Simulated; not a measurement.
# TaS2 (P-3m1): notebook, part 2 of 3

## (4) Single point, PBEsol, 17.85 Å³/atom (volume scaled by 0.94)

Contents of input.yaml:

```yaml
crystal:
  lattice:
    - [3.2816134642, 0.0, 0.0]
    - [-1.6408067321, 2.8419606254, 0.0]
    - [0.0, 0.0, 5.7403745971]
  atoms:
    - { symbol: Ta, position: [0.0, 0.0, 0.0] }
    - { symbol: S, position: [0.6666666667, 0.3333333333, 0.75] }
    - { symbol: S, position: [0.3333333333, 0.6666666667, 0.25] }
kpoints:
  mp_grid: { grid: [9, 9, 5] }
scf:
  occupations: { method: fermi_dirac, width: 0.05 }
hamiltonian:
  xc: pbesol
  pseudopotentials: { kind: all_electron, lapw: { basis_error: 0.001 } }
output:
  forces: true
  stress: true
  eigenvalues: true
```

Potentials or basis: all-electron LAPW, scalar-relativistic.

On the command line:

```console
dft run input.yaml --threads 2 --pin off --max-ram 8192MiB --backend cpu --events-out ev --progress --plain --runs-dir out
```

Log:

```text
Warning: RAYON_NUM_THREADS=2 ignored (pool sized by the plan → 2); use --threads N
LAPW: plane waves up to 8.848 Å⁻¹, error target 1.0e-3 eV per atom; small_component_spin mean_spin; S in spheres of 1.015 Å, 14 of its electrons in bands, Dirac shells []; Ta in spheres of 1.361 Å, 43 of its electrons in bands, Dirac shells [] (how accurate: hamiltonian.pseudopotentials.lapw.basis_error, Limitations)
Engine: dft, x86_64-unknown-linux-gnu
Pseudopotentials: kind: all_electron
Pseudopotential: Ta, LAPW, valence charge 43, lapw/all_electron/scalar/gaussian/Ta, Koelling and Harmon's equation, gaussian nucleus
Pseudopotential: S, LAPW, valence charge 14, lapw/all_electron/scalar/gaussian/S, Koelling and Harmon's equation, gaussian nucleus
Functional definition: PBEsol
  exchange = pbesol_x
  correlation = pbesol_c
Crystal: 3 atoms, lattice volume = 53.536 Å³
Basis set: ecut = 298.2633351548682 eV, 653 PW (Γ), exchange–correlation at level 2
Bands: 43, of which v1, the nominal top of the filled ones, is band 36 counted from 1 (35 counted from 0)
Symmetry: 12 space group operations
Space group: P-3m1 (ITA 164), of the structure as read, at distance tolerance 3.8e-5 Å
k-points: 50 of 405
Non-local potential: Ta, projectors of the file, none
Non-local potential: S, projectors of the file, none
Initial density: superposition of atomic densities (chi_scale 0.1, normalization cell, long waves kept (reshape's long-wave potential 0.16 eV rms))
Initial wavefunctions: plane waves of lowest kinetic energy (no species holds an atomic orbital)
Functional: x = pbesol(κ = 0.804, μ = 0.12345679012345678), c = pbesol(β = 0.046)
iter 1 solved again at ethr=1.75e-3 eV; its pass at ethr=1.00e-1 eV (dr2=1.24e0 eV) is discarded
SCF iter   1: F=—  HF=-446137.967830 eV  |F-HF|=—  |Δ(HF+E_count)|=         —  Δρ=4.40e-2  dr2=1.25e0  ethr=1.75e-3  ⟨swp⟩=2.0  Hψ=13992  notcnv=0
preconditioner: auto → LDOS  [metal: Δε(μ)=0.048 eV  Ē_g=17.187 eV  σ=0.050 eV  W_gap=0.23  n_scr=22 (ndim 8)  ℏωp=28.3 eV  f_vac=0.115  D(μ)=1.63/eV (n_scr^D=10)  β→1.0]
SCF iter   2: F=—  HF=-446137.667673 eV  |F-HF|=—  |Δ(HF+E_count)|=   3.00e-1  Δρ=2.45e-2  dr2=4.25e-1  ethr=1.75e-3  ⟨swp⟩=3.0  Hψ=7082  notcnv=0
iter 3 solved again at ethr=2.95e-5 eV; its pass at ethr=5.98e-4 eV (dr2=2.09e-2 eV) is discarded
SCF iter   3: F=—  HF=-446137.474855 eV  |F-HF|=—  |Δ(HF+E_count)|=   1.93e-1  Δρ=5.76e-3  dr2=2.09e-2  ethr=2.95e-5  ⟨swp⟩=2.0  Hψ=11458  notcnv=0
SCF iter   4: F=—  HF=-446137.439568 eV  |F-HF|=—  |Δ(HF+E_count)|=         —  Δρ=2.82e-3  dr2=4.50e-3  ethr=2.95e-5  ⟨swp⟩=2.0  Hψ=6098  notcnv=0
the basis was enlarged: its passes take 400.9 KiB over the memory plan, 2 of 2 planned eigensolver slots
SCF iter   5: F=—  HF=-446137.434385 eV  |F-HF|=—  |Δ(HF+E_count)|=   5.18e-3  Δρ=8.22e-4  dr2=3.83e-4  ethr=6.34e-6  ⟨swp⟩=2.0  Hψ=6096  notcnv=0
SCF iter   6: F=—  HF=-446137.434258 eV  |F-HF|=—  |Δ(HF+E_count)|=   1.27e-4  Δρ=1.71e-4  dr2=1.38e-5  ethr=5.39e-7  ⟨swp⟩=2.0  Hψ=6094  notcnv=0
SCF iter   7: F=—  HF=-446137.434256 eV  |F-HF|=—  |Δ(HF+E_count)|=   1.30e-6  Δρ=2.70e-5  dr2=3.70e-7  ethr=1.94e-8  ⟨swp⟩=2.0  Hψ=6094  notcnv=0
SCF iter   8: F=-446137.434256 eV  HF=-446137.434256 eV  |F-HF|=2.97e-9  |Δ(HF+E_count)|=   7.16e-9  Δρ=2.82e-6  dr2=2.35e-9  ethr=5.21e-10  ⟨swp⟩=2.0  Hψ=6095  notcnv=0
SCF 1 converged in 8 iterations: F = -446137.434256 eV  dr2 = 2.35e-9
SCF converged after 8 iterations
Free energy (F): -446137.434256 eV
Harris-Foulkes:  -446137.434256 eV  (|F-HF|=2.97e-9)
Internal energy: -446137.420219 eV  (E = F + TS)
E sigma→0 (E₀):  -446137.427238 eV
Entropy (-TS):   -0.014037 eV (-4.679 meV/atom)
Fermi energy:    14.225473 eV
--- Per-component energies (eV) ---
  E_band       = -6898.799422
  E_kinetic    = 495551.812649
  E_xc         = -9860.962669
  E_electrostatic = -931828.270199  (all electrons and nuclei)
  E_smearing   = -0.014037  (= −TS)
  E_closure    = 0.000000  (closes the sum)
  E_atoms      = -446115.236460  (free atoms, spherical and without spin; not in F)
  Σ components = -446137.434256   (vs F -446137.434256, Δ=0.00e0)
  Basis errors (estimates in eV, not in F): energy 4.9e-4 per atom: plane waves 4.5e-4 (2.6e-4 summed), levels above the bands 2.8e-78, relativity 2.6e-8, radial functions 4.5e-5, core shells 6.4e-8; eigenvalues (radial functions only) 2.0e-6; not estimated: angular momenta, meshes, grids; target (lapw.basis_error) 1.0e-3; muffin-tin radii S 1.015 Å, Ta 1.361 Å
--- Forces (eV/Å), atoms counted from 1 ---
  atom   1  Ta     0.00000000    -0.00000000     0.00000000
  atom   2  S     -0.00000000    -0.00000000    -2.13493517
  atom   3  S      0.00000000     0.00000000     2.13493517
  max |Σ_I F_I| component: 1.16e-18 eV/Å
--- Stress (GPa, compression-positive) ---
       12.935605       0.000000       0.000000
        0.000000      12.935605      -0.000000
        0.000000      -0.000000      18.628201
  P = ⅓ Tr σ = 14.8331 GPa (148.331 kbar)
--- Band table (eV; the first three rows and the last of 50) ---
  k-point 0: bands = ["-381.1659", "-381.1659", "-381.1372", "-202.9510", "-202.9510", "-202.9259", "-202.9203", "-202.9203", "-191.2204", "-191.2204", "-136.2726", "-136.2726", "-136.2726", "-136.2726", "-136.2592", "-136.2592", "-54.2369", "-20.8365", "-20.7422", "-20.7422", "-6.0717", "-6.0276", "-6.0205", "-6.0205", "-6.0067", "-5.9933", "-5.9933", "-1.2892", "1.1040", "6.8530", "9.7521", "9.7521", "12.9491", "13.5685", "13.5685", "14.2174", "14.2174", "14.4473", "18.6075", "18.6075", "19.4249", "20.2918", "23.1649"]
  k-point 1: bands = ["-381.1659", "-381.1659", "-381.1372", "-202.9510", "-202.9510", "-202.9259", "-202.9203", "-202.9203", "-191.2204", "-191.2204", "-136.2726", "-136.2726", "-136.2726", "-136.2726", "-136.2592", "-136.2592", "-54.2369", "-20.8366", "-20.7422", "-20.7422", "-6.0717", "-6.0276", "-6.0205", "-6.0205", "-6.0067", "-5.9933", "-5.9933", "-1.2011", "0.9071", "7.2398", "9.7622", "9.7622", "12.0010", "13.5132", "13.5132", "14.2055", "14.2055", "15.0795", "18.7715", "18.7715", "19.4192", "20.8051", "23.2770"]
  k-point 2: bands = ["-381.1659", "-381.1659", "-381.1372", "-202.9510", "-202.9510", "-202.9259", "-202.9203", "-202.9203", "-191.2204", "-191.2204", "-136.2726", "-136.2726", "-136.2726", "-136.2726", "-136.2592", "-136.2592", "-54.2369", "-20.8368", "-20.7422", "-20.7422", "-6.0717", "-6.0276", "-6.0205", "-6.0205", "-6.0067", "-5.9933", "-5.9933", "-1.0250", "0.5711", "8.0584", "9.7789", "9.7789", "10.7344", "13.4277", "13.4277", "14.1854", "14.1854", "15.6017", "19.0571", "19.0571", "19.5867", "21.6410", "23.4119"]
  k-point 49: bands = ["-381.1659", "-381.1659", "-381.1372", "-202.9510", "-202.9510", "-202.9259", "-202.9203", "-202.9203", "-191.2204", "-191.2204", "-136.2726", "-136.2726", "-136.2726", "-136.2726", "-136.2592", "-136.2592", "-54.2160", "-21.0163", "-21.0163", "-20.7454", "-6.0540", "-6.0400", "-6.0191", "-6.0191", "-6.0007", "-6.0007", "-5.9933", "1.1628", "1.1628", "8.3436", "8.3436", "8.4994", "10.3837", "10.5727", "10.5727", "15.5318", "15.8119", "15.8119", "19.5377", "19.5377", "21.3847", "23.0712", "23.0712"]
```

Wall time 30 s (2 threads of Intel Xeon at 2.50GHz (Skylake/Cascade Lake), shared host); peak memory 0.49 GiB.

What came out:

```
Free energy            : -446137.4343 eV
Pressure               : 14.8 GPa
Largest force          : 2.135 eV/Å
Band gap on the k mesh : none (metal or under the smearing width)
```

Caveat: this functional lacks dispersion, which binds the layers, so the pressure and a relaxed spacing across them are unreliable; forces of over 1 eV/Å show positions far from the minimum, so gaps and moduli don't describe the material at rest.

## (5) Single point, PBEsol, 18.23 Å³/atom (volume scaled by 0.96)

Changes to input.yaml since step 4:

```diff
@@ -2,5 +2,5 @@
   lattice:
-    - [3.2816134642, 0.0, 0.0]
-    - [-1.6408067321, 2.8419606254, 0.0]
-    - [0.0, 0.0, 5.7403745971]
+    - [3.3047241796, 0.0, 0.0]
+    - [-1.6523620898, 2.8619750921, 0.0]
+    - [0.0, 0.0, 5.7808011022]
   atoms:
```

On the command line:

```console
dft run input.yaml --threads 2 --pin off --max-ram 8192MiB --backend cpu --events-out ev --progress --plain --runs-dir out
```

Wall time 29 s (2 threads of Intel Xeon at 2.50GHz (Skylake/Cascade Lake), shared host); peak memory 0.49 GiB.

Results (log left out):

- Free energy: -446137.5258 eV
- Pressure: 11.0 GPa
- Largest force: 1.725 eV/Å
- Band gap on the k mesh: none (metal or under the smearing width)

Caveat: this functional lacks dispersion, which binds the layers, so the pressure and a relaxed spacing across them are unreliable; forces of over 1 eV/Å show positions far from the minimum, so gaps and moduli don't describe the material at rest.

## (6) Single point, PBEsol, 18.60 Å³/atom (volume scaled by 0.98)

Changes to input.yaml since step 5:

```diff
@@ -2,5 +2,5 @@
   lattice:
-    - [3.3047241796, 0.0, 0.0]
-    - [-1.6523620898, 2.8619750921, 0.0]
-    - [0.0, 0.0, 5.7808011022]
+    - [3.3275161011, 0.0, 0.0]
+    - [-1.6637580505, 2.8817134751, 0.0]
+    - [0.0, 0.0, 5.8206699559]
   atoms:
```

Potentials or basis: all-electron LAPW, scalar-relativistic.

On the command line:

```console
dft run input.yaml --threads 2 --pin off --max-ram 8192MiB --backend cpu --events-out ev --progress --plain --runs-dir out
```

Wall time 26 s (2 threads of Intel Xeon at 2.50GHz (Skylake/Cascade Lake), shared host); peak memory 0.49 GiB.

The run converged. Its results:

* Free energy: -446137.5915 eV
* Pressure: 7.5 GPa
* Largest force: 1.344 eV/Å
* Band gap on the k mesh: none (metal or under the smearing width)

Caveat: this functional lacks dispersion, which binds the layers, so the pressure and a relaxed spacing across them are unreliable; forces of over 1 eV/Å show positions far from the minimum, so gaps and moduli don't describe the material at rest.

## (7) Single point, PBEsol, 18.98 Å³/atom

Changes to input.yaml since step 6:

```diff
@@ -2,5 +2,5 @@
   lattice:
-    - [3.3275161011, 0.0, 0.0]
-    - [-1.6637580505, 2.8817134751, 0.0]
-    - [0.0, 0.0, 5.8206699559]
+    - [3.35, 0.0, 0.0]
+    - [-1.675, 2.9011851027, 0.0]
+    - [0.0, 0.0, 5.86]
   atoms:
```

On the command line:

```console
dft run input.yaml --threads 2 --pin off --max-ram 8192MiB --backend cpu --events-out ev --progress --plain --runs-dir out
```

Wall time 30 s (2 threads of Intel Xeon at 2.50GHz (Skylake/Cascade Lake), shared host); peak memory 0.49 GiB.

Results (log left out):

```yaml
Free_energy: -446137.6337 eV
Pressure: 4.4 GPa
Largest_force: 0.988 eV/Å
Band_gap_on_the_k_mesh: none (metal or under the smearing width)
```

Caveat: this functional lacks dispersion, which binds the layers, so the pressure and a relaxed spacing across them are unreliable.

## (8) Single point, PBEsol, 19.36 Å³/atom (volume scaled by 1.02)

Changes to input.yaml since step 7:

```diff
@@ -2,5 +2,5 @@
   lattice:
-    - [3.35, 0.0, 0.0]
-    - [-1.675, 2.9011851027, 0.0]
-    - [0.0, 0.0, 5.86]
+    - [3.372186077, 0.0, 0.0]
+    - [-1.6860930385, 2.920398809, 0.0]
+    - [0.0, 0.0, 5.898809078]
   atoms:
```

On the command line:

```console
dft run input.yaml --threads 2 --pin off --max-ram 8192MiB --backend cpu --events-out ev --progress --plain --runs-dir out
```

It took 30 s on 2 threads of Intel Xeon at 2.50GHz (Skylake/Cascade Lake), shared host; peak memory 0.48 GiB.

The run converged. Its results:

```
Free energy            : -446137.6547 eV
Pressure               : 1.6 GPa
Largest force          : 0.656 eV/Å
Band gap on the k mesh : none (metal or under the smearing width)
```

Caveat: this functional lacks dispersion, which binds the layers, so the pressure and a relaxed spacing across them are unreliable.

## (9) Single point, PBEsol, 19.74 Å³/atom (volume scaled by 1.04)

Changes to input.yaml since step 8:

```diff
@@ -2,5 +2,5 @@
   lattice:
-    - [3.372186077, 0.0, 0.0]
-    - [-1.6860930385, 2.920398809, 0.0]
-    - [0.0, 0.0, 5.898809078]
+    - [3.3940840028, 0.0, 0.0]
+    - [-1.6970420014, 2.939362969, 0.0]
+    - [0.0, 0.0, 5.9371141064]
   atoms:
```

Potentials or basis: all-electron LAPW, scalar-relativistic.

On the command line:

```console
dft run input.yaml --threads 2 --pin off --max-ram 8192MiB --backend cpu --events-out ev --progress --plain --runs-dir out
```

Run time: 26 s. Hardware: 2 threads of Intel Xeon at 2.50GHz (Skylake/Cascade Lake), shared host; peak memory 0.48 GiB.

The run converged. Its results:

```
Free energy            : -446137.6565 eV
Pressure               : -1.0 GPa
Largest force          : 0.347 eV/Å
Band gap on the k mesh : none (metal or under the smearing width)
```

Caveat: this functional lacks dispersion, which binds the layers, so the pressure and a relaxed spacing across them are unreliable.

## (10) Single point, PBEsol, 20.12 Å³/atom (volume scaled by 1.06)

Changes to input.yaml since step 9:

```diff
@@ -2,5 +2,5 @@
   lattice:
-    - [3.3940840028, 0.0, 0.0]
-    - [-1.6970420014, 2.939362969, 0.0]
-    - [0.0, 0.0, 5.9371141064]
+    - [3.4157029551, 0.0, 0.0]
+    - [-1.7078514776, 2.9580855309, 0.0]
+    - [0.0, 0.0, 5.9749311394]
   atoms:
```

On the command line:

```console
dft run input.yaml --threads 2 --pin off --max-ram 8192MiB --backend cpu --events-out ev --progress --plain --runs-dir out
```

Run time: 29 s. Hardware: 2 threads of Intel Xeon at 2.50GHz (Skylake/Cascade Lake), shared host; peak memory 0.49 GiB.

It converged, with:

```yaml
Free_energy: -446137.6409 eV
Pressure: -3.3 GPa
Largest_force: 0.058 eV/Å
Band_gap_on_the_k_mesh: none (metal or under the smearing width)
```

Caveat: this functional lacks dispersion, which binds the layers, so the pressure and a relaxed spacing across them are unreliable.

(Continued in part 3 of 3.)
